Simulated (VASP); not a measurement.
# PREC: 23 tests in VASP, change of the density on joining parts

In 23 series on 19 materials only this choice changed; each option is compared with the first row's run of the same material. Wanted: electrons moved within 0.01 per cell; change half way within 0.002 e/Å³.

| PREC | Runs | Within half of the tolerance | Further off | No result | Median time against the first row |
|---|---|---|---|---|---|
| Accurate | 23 | 23 | 0 | 0 | 1 |
| Normal | 23 | 23 | 0 | 0 | 0.65 |
| Single | 23 | 23 | 0 | 0 | 0.82 |

Times are compared on one kind of processor with the same number of cores, for runs of at least five seconds.

«Normal» saves the most among those that agree in at least nine runs of ten: its median run takes 0.65 of the first row's time. All of them give the same answer within the tolerance, so only the time decides.

Materials: AlN, BaTiO₃, Bi₂Se₃, Bi₂Te₃, CdTe, GaAs, GaN, HfO₂, InP, InSe, MgO, MoS₂, PtSe₂, SnO, SnSe₂, SnS₂, TiO₂, TiS₂, ZnS.

Timing: 23 timed runs behind this (inputs of 2 to 6 atoms) took 83 s to 2.1 h of wall time each (median 3.3 min), on 2 to 4 MPI ranks of various AMD EPYC and Intel Xeon processors. The hosts were shared with other jobs.
